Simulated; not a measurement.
## Trial inputs on TiRh

The reference input for the program (plane-wave DFT with PAW):

```yaml
crystal:
  lattice:
    - [3.115202, 0.0, 0.0]
    - [0.0, 3.115202, 0.0]
    - [0.0, 0.0, 3.115202]
  atoms:
    - { symbol: Ti, position: [0.5, 0.5, 0.5] }
    - { symbol: Rh, position: [0.0, 0.0, 0.0] }
basis:
  ecutwfc: 420
kpoints:
  mp_grid: { grid: [6, 6, 6] }
hamiltonian:
  xc: pbe
scf:
  occupations: { method: gaussian, width: 0.1 }
output:
  forces: true
  stress: true
  eigenvalues: true
```

Command:

```bash
dft run input.yaml --threads 1 --pin off --max-ram 1331MiB --backend cpu --events-out ev --progress --plain --runs-dir out
```

The run converges in 6 SCF iterations on 20 irreducible k-points: pressure -0.64 GPa, no gap.

Settings here are deliberately varied, not converged. Each trial's input is given as a difference from the reference's; energies are extrapolated to zero smearing where there is one, and pressure is positive in compression.

Problem. Trial 1:

```diff
 basis:
-  ecutwfc: 420
+  ecutwfc: "16 Ha"
 kpoints:
-  mp_grid: { grid: [6, 6, 6] }
+  mp_grid: { grid: [2, 2, 2] }
 hamiltonian:
+  hubbard: { sites: [{ species: Ti, l: d, u: 6.7, j: 1.0 }] }
 scf:
-  occupations: { method: gaussian, width: 0.1 }
+  occupations: { method: tetrahedron, width: 0.05 }
+  n_extra_bands: 8
+  max_iter: 95
```

What happens?

Solution. The run converges in 11 SCF iterations on 4 irreducible k-points: pressure 11.17 GPa, no gap. It warns that the printed bands weren't solved further after the SCF; that the count of filled bands differs between k-points; that the smearing width isn't read; that forces and stress under tetrahedra may miss the energy's slope. Under a U the state reached may not be the lowest.

Problem. Trial 2:

```diff
 kpoints:
-  mp_grid: { grid: [6, 6, 6] }
+  mp_grid: { grid: [4, 4, 4], shift: [0.5, 0.5, 0.5] }
 hamiltonian:
-  xc: pbe
+  xc: revpbe
+  dispersion: d3bjatm
```

What does the program give?

Solution. The run converges in 6 SCF iterations on 4 irreducible k-points: pressure -11.49 GPa, no gap.

Problem. Trial 3 (one atom moved):

```diff
 crystal:
   atoms:
-    - { symbol: Rh, position: [0.0, 0.0, 0.0] }
+    - { symbol: Rh, position: [0.1605032354, 0.0, 0.0] }
 scf:
-  occupations: { method: gaussian, width: 0.1 }
+  occupations: { method: fermi_dirac, width: "300 K" }
```

How does this run end?

Solution. The run converges in 7 SCF iterations on 40 irreducible k-points: energy 229 meV per atom above the reference, pressure 11.58 GPa, largest force 1.708 eV/Å, no gap.

Problem. Trial 4:

```diff
 kpoints:
-  mp_grid: { grid: [6, 6, 6] }
+  mp_grid: { grid: [1, 3, 4] }
```

What does the program give?

Solution. The run converges in 7 SCF iterations on 6 irreducible k-points: energy 586 meV per atom below the reference, pressure -3.31 GPa, no gap. It warns that the mesh lowers the symmetry.

Problem. Trial 5 (volume scaled):

```diff
 crystal:
   lattice:
-    - [3.115202, 0.0, 0.0]
-    - [0.0, 3.115202, 0.0]
-    - [0.0, 0.0, 3.115202]
+    - [3.2542768501, 0.0, 0.0]
+    - [0.0, 3.2542768501, 0.0]
+    - [0.0, 0.0, 3.2542768501]
 kpoints:
-  mp_grid: { grid: [6, 6, 6] }
+  mp_grid: { grid: [2, 2, 2], shift: [0, 0, 0.5] }
 scf:
-  occupations: { method: gaussian, width: 0.1 }
+  occupations: { method: cold }
+  mixing: { ndim: 3 }
+  initial_density: { chi_scale: 0, normalization: atom }
+  max_iter: 30
+  convergence: { dr2_threshold: "1e-6 eV" }
+magnetization:
+  spin_polarized: true
```

How does this run end?

Solution. The run converges in 18 SCF iterations on 3 irreducible k-points: energy 429 meV per atom above the reference, pressure -14.27 GPa, no gap, cell moment 0.99 μB. It warns that the SCF threshold is loose for the forces; that no starting moments were given; that the state wasn't tested for a lower one; that the SCF threshold is loose for the stress; that the mesh lowers the symmetry.

Problem. Trial 6:

```diff
 basis:
-  ecutwfc: 420
+  ecutwfc: "16 Ha"
+  xc_grid: 3
```

What does the program give?

Solution. The run converges in 6 SCF iterations on 20 irreducible k-points: energy 0.33 meV per atom below the reference, pressure -0.65 GPa, no gap.

Problem. Trial 7:

```diff
 basis:
+  ecutrho_ratio: 8
 kpoints:
-  mp_grid: { grid: [6, 6, 6] }
+  mp_grid: { grid: [4, 4, 4] }
 scf:
+  mixing:
+    algorithm: anderson
+    preconditioner: ldos
+    globalisation: backtrack
+  max_iter: 80
+  convergence: { dr2_threshold: "1e-7 eV" }
```

What does the program give?

Solution. The run converges in 7 SCF iterations on 10 irreducible k-points: energy 30.5 meV per atom above the reference, pressure 0.43 GPa, no gap. It warns that the SCF threshold is loose for the stress.

Problem. Trial 8:

```diff
 basis:
-  ecutwfc: 420
+  ecutwfc: 300
 kpoints:
-  mp_grid: { grid: [6, 6, 6] }
+  mp_grid: { grid: [4, 4, 4] }
 scf:
+  n_extra_bands: 8
```

What does the program give?

Solution. The run converges in 7 SCF iterations on 10 irreducible k-points: energy 171 meV per atom above the reference, pressure 0.18 GPa, no gap. It warns that the cutoff lies under the recommended one, 420 eV for these potentials.

Problem. Trial 9:

```diff
 crystal:
   atoms:
-    - { symbol: Ti, position: [0.5, 0.5, 0.5] }
-    - { symbol: Rh, position: [0.0, 0.0, 0.0] }
+    - { symbol: Ti, position: [0.5, 0.5, 0.5], spin: 3.0 }
+    - { symbol: Rh, position: [0.0, 0.0, 0.0], spin: -3.0 }
 basis:
-  ecutwfc: 420
+  ecutwfc: 40
 hamiltonian:
+  dispersion: d3bj
 scf:
+  lower_state_search: "off"
+  mixing: { algorithm: broyden, globalisation: backtrack }
+  max_iter: 75
 output:
+  populations: true
+magnetization:
+  spin_polarized: true
```

What happens?

Solution. The program refuses the input:

```text
Error: inconsistent input (basis.ecutwfc, kpoints): the smallest per-k basis holds n_pw = 8 plane waves (k-point 19, counted from 0 among those solved) but the deck needs at least 16 band(s) per channel, and no run solves more bands than the smallest per-k basis has plane waves …
```

Problem. Trial 10:

```diff
 basis:
+  ecutrho_ratio: 3
 kpoints:
-  mp_grid: { grid: [6, 6, 6] }
+  mp_grid: { grid: [5, 1, 6] }
 scf:
-  occupations: { method: gaussian, width: 0.1 }
+  occupations: { method: none }
+  mixing:
+    algorithm: msr1
+    beta: 0.044
+    ndim: 1
+    preconditioner: local_kerker
+  max_iter: 69
```

What happens?

Solution. The program refuses the input:

```text
Error: YAML parse error: error: line 17 column 26: unknown occupation method `none` (expected fermi_dirac | gaussian | methfessel_paxton | cold | fixed | tetrahedron | tetrahedron_uncorrected | explicit)
```

Next try, with these keys changed back:

```diff
 scf:
-  occupations: { method: none }
+  occupations: { method: gaussian, width: 0.1 }
```

The run converges in 44 SCF iterations on 12 irreducible k-points: energy 556 meV per atom below the reference, pressure -3.49 GPa, no gap. It warns that the density cutoff lies under the recommended one; that the mesh lowers the symmetry.

Wall times with 2 atoms in the input, where recorded: revPBE+D3(BJ)+ATM single point, 1.9 s; PBE single point (8 runs), 1.7 to 7.7 s each; PBE+U single point, 3.8 s. They ran on one thread (processor not recorded). This isn't a like-for-like benchmark. The program was a development build.
